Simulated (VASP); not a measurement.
Wanted: the native input for a VASP 6.6.1 run.

- Task: single point
- Functional: PBE
- Potentials or basis: VASP PAW PBE potentials, release 64 (Ba_sv, Al, Ge_d, H)
- Cutoff: 520 eV
- k mesh: 6 × 6 × 5
- Occupations: fermi-dirac, width 0.03 eV
- Spin: no spin polarisation
- Dipole correction: no
- Further INCAR settings: ALGO = Normal; EDIFF = 1e-06; NBANDS = 22

The structure of BaAlGeH lies in POSCAR:

```
BaAlGeH
1.0
    4.3448392139      0.0000000000      0.0000000000
   -2.1724196070      3.7627411346      0.0000000000
    0.0000000000      0.0000000000      5.2160600000
Ba Al Ge H
1 1 1 1
Direct
    0.0000000000      0.0000000000      0.0000000000
    0.6666666667      0.3333333333      0.5395000000
    0.3333333333      0.6666666667      0.4551000000
    0.6666666667      0.3333333333      0.8703000000
```

These files were run (other wordings do the same):

INCAR

```
ALGO = Normal ; EDIFF = 1E-6
ENCUT = 520 ; GGA = PE
ISIF = 2 ; ISMEAR = -1
LASPH = T ; LCHARG = F
LREAL = F ; LWAVE = F
NBANDS = 22 ; NELM = 100
PREC = Accurate ; SIGMA = 0.03
```

KPOINTS

```
k-points
0
Gamma
  6 6 5
```

Potentials or basis: VASP PAW PBE potentials, release 64 (Ba_sv, Al, Ge_d, H).

Command:

```sh
$ cat potpaw_PBE.64/Ba_sv/POTCAR potpaw_PBE.64/Al/POTCAR potpaw_PBE.64/Ge_d/POTCAR potpaw_PBE.64/H/POTCAR > POTCAR
$ mpirun -np 1 vasp_std > vasp.out
```

Results of the run:

| Quantity | Value |
| --- | --- |
| Pressure | 1.3 GPa |
| Largest force | 0.063 eV/Å |
| Band gap on the k mesh | 0.90 eV, indirect (least direct gap 1.32 eV) |

Caveat: spin-orbit coupling is left out, which moves the levels of the heavy elements; an odd mesh through Γ misses points on the zone boundary, where band edges often lie.

Run time: 33 s on 1 thread of Intel(R) Xeon(R) Platinum 8259CL CPU @ 2.50GHz (Skylake/Cascade Lake), with other jobs on the host, peak memory 0.23 GiB.
